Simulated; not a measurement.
**Infrared modes and screening in SrAlSiH (P3m1)**

Perturbation theory with PBEsol on the PBEsol cell, ground state and force constants on a 6×6×4 mesh. The values are computed, spin-unpolarised, and not measurements.

It is trigonal, P3m1 (No. 156); a = 4.209 Å, c = 4.788 Å in the conventional setting, 18.36 Å³ an atom. Sr has 3 H at 2.47 Å and 6 Si at 3.25–3.58 Å; Al has 1 H at 1.76 Å and 3 Si at 2.47 Å; Si has 3 Al at 2.47 Å and 6 Sr at 3.25–3.58 Å; H has 1 Al at 1.76 Å and 3 Sr at 2.47 Å.

```cif
data_structure
_symmetry_space_group_name_H-M 'P 1'
_symmetry_Int_Tables_number 1
_cell_length_a 4.2087
_cell_length_b 4.2087
_cell_length_c 4.7876
_cell_angle_alpha 90.000
_cell_angle_beta 90.000
_cell_angle_gamma 120.000
_cell_volume 73.44
loop_
_atom_site_label
_atom_site_type_symbol
_atom_site_fract_x
_atom_site_fract_y
_atom_site_fract_z
_atom_site_occupancy
Sr1 Sr 0.00000 0.00000 0.00561 1
Al1 Al 0.66667 0.33333 0.46570 1
Si1 Si 0.33333 0.66667 0.55399 1
H1 H 0.66667 0.33333 0.09769 1
```

Optical modes without the longitudinal term:

| ω (cm⁻¹) | degeneracy | IR intensity, summed over the level ((D/Å)²/amu) |
| --- | --- | --- |
| 159 | 2 | 2.14 |
| 168 | 1 | 5.12 |
| 228 | 1 | 0.75 |
| 422 | 2 | 24.99 |
| 835 | 2 | 82.04 |
| 1186 | 1 | 60.78 |

All optical modes at Γ are real, from 159 to 1186 cm⁻¹ without the longitudinal term; this says nothing of other wave vectors. With the long-range field the highest mode reaches 1243 cm⁻¹. By the program's warning the force constants, and with them frequencies and ε⁰, aren't converged on this mesh. Of the real levels 6 are infrared active, the strongest at 835 cm⁻¹.

The electronic dielectric tensor ε∞ is 14.90 along x and y, 12.80 along z. With the ions relaxed, ε⁰ is 19.9 along x and y, 19.8 along z. Born charges, averaged over directions: Sr +1.98, Al +2.07, Si -2.60, H -1.44 e.

For comparison, on the r2SCAN cell the mean ε∞ is 11.29 with r2SCAN (ground state on 6×6×4; least gap 0.89 eV), 13.10 with PBE.

Time and hardware: 8 timed runs behind this took 9.8 s to 2.3 min of wall time each (median 23 s), on 2 threads of Arm Neoverse V1. Among them: PBE band structure (4 atoms), 9.8 s; PBE relaxation (4 atoms), 12 s; PBEsol relaxation (4 atoms), 18 s; r2SCAN single point (4 atoms), 19 s; r2SCAN relaxation (4 atoms), 28 s; PBEsol phonon run, 62 s. Launch command: `dft run input.yaml --threads 2 --pin off --max-ram 2211MiB --backend cpu --events-out ev --progress --plain --runs-dir out`. This isn't a like-for-like benchmark. The hosts were shared, so the times are rough. The program was a development build.
